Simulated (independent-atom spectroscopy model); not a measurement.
## MgSO₄: electron backscattering and penetration

Material: MgSO₄, density 3.021 g/cm³ (from a cell in the Crystallography Open Database). Monte Carlo simulation with 6000 electron tracks, free-atom Dirac elastic cross sections and the Joy-Luo stopping power; no straggling, secondaries or channelling.

Beam tilt 70° from the normal.

```csv
beam (keV),backscatter coefficient,mean exit energy / beam energy,depth holding 99 % of tracks (nm),median deposition depth (nm),radius holding 90 % of exits (nm)
2,0.44,0.71,49,11,38
3,0.44,0.72,95,22,74
5,0.43,0.74,220,52,170
```

Run: 0.27 s of CPU time on 1 thread of Intel(R) Xeon(R) Processor @ 2.60GHz (shared host), peak memory 0.87 GiB.
